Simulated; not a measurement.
Runs of the program on VSe2. Symmetry: P-3m1, No. 164, trigonal system. The conventional cell has a = 3.355 Å, b = 3.355 Å, c = 6.134 Å, α = 90.00°, β = 90.00°, γ = 120.00°. Around Se (site symmetry 3m) lie 3 V at 2.47 Å. V (site symmetry -3m) has 6 Se at 2.47 Å as nearest neighbours.

```tsv
task	level	potentials or basis	spin	cell	cutoff (eV)	points for each segment of the path	pressure (GPa)	moment (μB)	V0 of scaled cells (Å³/atom)	relaxed volume (Å³/atom)	B0 (GPa)
band structure	PBEsol	built-in PAW	non-collinear, ferromagnetic start, SOC	as given	420	14	-1.6	(c)	-	-	-
relaxation of cell and atoms	PBE+D4	built-in PAW	collinear, ferromagnetic start	relaxed	420	-	0.0	0.59	-	(b)	-
equation of state	PBEsol	PseudoDojo PBEsol	collinear, ferromagnetic start	as given	1170	-	-	-	19.62	-	94
equation of state	PBE	built-in PAW polarizable	collinear, ferromagnetic start	as given	420	-	-	-	20.59	-	(a)
relaxation of cell and atoms	rPW86-PBE+rVV10	built-in PAW	collinear, ferromagnetic start	relaxed	420	-	0.0	0.77	-	20.81	-
```

Alike in all rows: k mesh 9 × 9 × 5; smearing fermi-dirac 0.05 eV.

Problem. Estimate the missing entries.

Solution. (a) 84; (b) 19.24; (c) 0.61.

Caveats: this functional lacks dispersion, which binds the layers, so the pressure and a relaxed spacing across them are unreliable (some runs); the PAW data sets come from PBE, with cores solved anew for the run's functional, which leaves a small shift of forces and pressure (some runs); the plane-wave basis is chosen anew once the cell has moved, so the energies of steps on either side of that aren't comparable (some runs); the cell was scaled at fixed shape and fractional positions, which overstates the stiffness of a crystal with free parameters, most of all of layers and chains (some runs); the thresholds are loose for stress (some runs).

Run times: 5 timed runs behind this (inputs of 3 atoms) took 21 s to 1.9 min of wall time each (median 32 s), on 2 threads of Intel Xeon 6975P-C (Granite Rapids). Among them: PBE equation of state, 28 s; PBE+D4 cell relaxation, 32 s; PBEsol band structure with spin-orbit coupling, 1.8 min; PBEsol equation of state, 1.9 min. Each time covers all that its run computed. The hosts were shared, and the program was a development build.
